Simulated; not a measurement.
**LaAg: what relativity and spin–orbit coupling change**

```yaml
crystal:
  lattice:
    - [3.80799, 0.00000, 0.00000]
    - [0.00000, 3.80799, 0.00000]
    - [0.00000, 0.00000, 3.81828]
  atoms:
    - { symbol: La, position: [0.50000, 0.50000, 0.50000] }
    - { symbol: Ag, position: [0.00000, 0.00000, 0.00000] }
```

Atoms are numbered in the order listed.

The cell is the one relaxed in the Materials Project (mp-1948), not relaxed further here; entries there can be hypothetical.

One fixed cell is solved with PBEsol by PAW (frozen-core files) under different relativistic treatments. Pressure is positive in compression.

Sampling and basis: a Γ-centred 10×10×10 k mesh, Fermi–Dirac smearing of 0.05 eV, cutoff 420 eV, no spin polarisation; the PAW files were made with PBE, and the program remakes their frozen cores for this functional.

| setting | P (GPa) | lowest level at Γ above −25 eV, from the valence-band top or, without a gap, the Fermi level (eV) |
| --- | --- | --- |
| scalar-relativistic | ? | -16.46 |
| with spin–orbit coupling | ? | -18.21 |

What belongs in the row "with spin–orbit coupling", column "P (GPa)"?

-2.47.

Fill in "P (GPa)" for the row "scalar-relativistic".

-2.42.

Of two timed runs behind this (inputs of 2 atoms), the shorter took 19 s of wall time and the longer 87 s, on one thread (processor not recorded). The program was a development build.
